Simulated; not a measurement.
Input and command of a calculation (plane waves; scalar-relativistic PAW potentials unless the input names others):

```yaml
crystal:
  lattice:
    - [2.9224812205, 0.0, 0.0]
    - [0.0, 2.9224812205, 0.0]
    - [0.0, 0.0, 2.9224812205]
  atoms:
    - { symbol: Si, position: [0.5, 0.5, 0.5] }
    - { symbol: Ru, position: [0.0, 0.0, 0.0] }
basis:
  ecutwfc: 420
kpoints:
  mp_grid: { grid: [14, 14, 14] }
hamiltonian:
  xc: lda
scf:
  occupations: { method: fixed }
  max_iter: 75
output:
  forces: true
  eigenvalues: true
  stress: true
```

```bash
dft run input.yaml --threads 1 --pin off --max-ram 1331MiB --backend cpu --events-out ev --progress --plain --runs-dir out
```

Abridged log:
```
Basis set: ecut = 420 eV, 461 PW (Γ)
Bands: 14, of which v1, the nominal top of the filled ones, is band 10 counted from 1 (9 counted from 0)
Symmetry: 48 space group operations
k-points: 120 of 2744
SCF iter   1: F=—  HF=-6368.316153 eV  |F-HF|=—  |Δ(HF+E_count)|=         —  Δρ=8.64e-3  dr2=1.84e-2  ethr=1.77e-3  ⟨swp⟩=4.0  Hψ=8650  notcnv=0  defer=109
SCF iter   2: F=—  HF=-6368.316849 eV  |F-HF|=—  |Δ(HF+E_count)|=   6.96e-4  Δρ=8.42e-3  dr2=2.42e-2  ethr=9.21e-5  ⟨swp⟩=2.2  Hψ=4007  notcnv=0  defer=228
SCF iter   3: F=—  HF=-6368.312084 eV  |F-HF|=—  |Δ(HF+E_count)|=   4.77e-3  Δρ=2.04e-3  dr2=4.00e-4  ethr=9.21e-5  ⟨swp⟩=2.2  Hψ=2511  notcnv=0  defer=230
SCF iter   4: F=—  HF=-6368.312008 eV  |F-HF|=—  |Δ(HF+E_count)|=   7.55e-5  Δρ=1.76e-4  dr2=2.48e-6  ethr=2.00e-6  ⟨swp⟩=2.4  Hψ=2396  notcnv=0  defer=159
SCF iter   5: F=—  HF=-6368.312009 eV  |F-HF|=—  |Δ(HF+E_count)|=   3.29e-7  Δρ=1.59e-5  dr2=1.70e-8  ethr=1.24e-8  ⟨swp⟩=2.5  Hψ=2521  notcnv=0
SCF iter   6: F=-6368.312009 eV  HF=-6368.312009 eV  |F-HF|=4.18e-9  |Δ(HF+E_count)|=   1.29e-8  Δρ=4.47e-6  dr2=4.58e-9  ethr=8.51e-11  ⟨swp⟩=3.4  Hψ=7308  notcnv=0
SCF 1 converged in 6 iterations: F = -6368.312009 eV  dr2 = 4.58e-9
SCF converged after 6 iterations
Free energy (F): -6368.312009 eV
Harris-Foulkes:  -6368.312009 eV  (|F-HF|=4.18e-9)
Internal energy: -6368.312009 eV  (E = F + TS)
E sigma→0 (E₀):  -6368.312009 eV
Fermi energy:    19.987476 eV
--- Forces (eV/Å), atoms counted from 1 ---
  atom   1  Si     0.00000000     0.00000000     0.00000000
  atom   2  Ru     0.00000000     0.00000000     0.00000000
--- Stress (GPa, compression-positive) ---
       -8.052387       0.000000       0.000000
        0.000000      -8.052387       0.000000
        0.000000       0.000000      -8.052387
  P = ⅓ Tr σ = -8.0524 GPa (-80.524 kbar)
```

**Question.** What should be changed?

**Answer.** The fault is fixed occupations on a metal: they fill the same number of bands at every k-point, while the true filling differs from point to point (scf.occupations: {"method": "gaussian", "width": 0.1} → {"method": "fixed"}, the first being the value of the sound run). Setting it back cures it. The log, from which this was withheld above, says: «WARN: a fill by count may have filled part of one level: at k-index 109 the highest filled band, 19.912072 eV, and the lowest empty band, 19.912072 eV, stand 1.421e-14 eV apart, within the solve's uncertainty, 3.162e-4 eV. If they are one level, whatever splits it, however little, can move the result. A smearing (`scf.occupations.method` with a `width`) well over the split that the run's distortions make …» The run converged all the same, with an energy at zero smearing 9.84 meV/atom above the reference's, pressure -8.05 GPa, largest force 0.000 eV/Å, no gap on the mesh, so convergence alone doesn't show that an input is right. A reference run from the same start on usual settings converged with pressure -8.18 GPa, largest force 0.000 eV/Å, no gap on the mesh.

Of two timed runs behind this (inputs of 2 atoms), the shorter took 2.5 s of wall time and the longer 3.3 s, on one thread (processor not recorded). For example: LDA single point, 2.5 s. The program was a development build.
